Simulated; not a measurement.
Na2H6PtO6: ²³Na NMR of the central transition

Cell: a Materials Project structure (computed, not necessarily an observed phase), atoms as given.

Space group P-3 (No. 147); a = 5.9177, c = 4.6162 Å, γ = 120.00°.

```
site  Wyckoff  site symmetry       x       y       z
  Na       2d            3..  0.6667  0.3333  0.9541
   H       6g              1  0.1850  0.3246  0.5933
  Pt       1a           -3..  0.0000  0.0000  0.0000
   O       6g              1  0.2793  0.2947  0.7518
```

One atom of each set is listed.

The numbers come from a DFT calculation (LDA, plane waves and PAW, scalar-relativistic, 420 eV cutoff, Γ-centred 5×5×5 k-points, Fermi–Dirac smearing 0.02 eV).

²³Na has I = 3/2 and Q = 104.0 mb (Pyykkö 2018); at 23.5 T its Larmor frequency is ν₀ = 264.8 MHz. Only the quadrupole interaction is simulated: positions count from each site's isotropic chemical shift, and J coupling is left out, as are shift anisotropy and dipolar coupling, which fast spinning averages.

(1) What does the ²³Na spectrum (fast magic-angle spinning) show for each site?

## Answers

(1) 

```json
{"site": "Na", "first shell": "6 O at 2.38–2.47 Å", "C_Q (MHz)": "1.68", "η": "0.00", "P_Q (MHz)": "1.68", "δ_QIS (ppm)": "-1.01", "breadth (kHz)": "0.572"}
```

δ_QIS = −(ν_Q²/30ν₀²)[I(I+1) − 3/4](1 + η²/3) × 10⁶ ppm with ν_Q = 3|C_Q|/[2I(2I−1)]; it falls as 1/B₀² in ppm, and the breadth as 1/B₀ in kHz.

An axis of threefold or higher order runs through Na, so V_zz lies along it and η is zero.

At this cell the LDA pressure is -7 GPa, so with LDA the cell would shrink if it were relaxed. The largest force is 0.7 eV/Å, so the atoms aren't at the calculated equilibrium and relaxing them would move these values.

Timing: the run behind this (15 atoms in its input) took 12 s (wall time) on one thread of Intel Xeon Platinum 8488C (Sapphire Rapids). Command: `dft run input.yaml --threads 1 --pin off --max-ram 2560MiB --backend cpu --events-out ev --progress --plain --runs-dir out`. The host was shared, and the program was a development build.
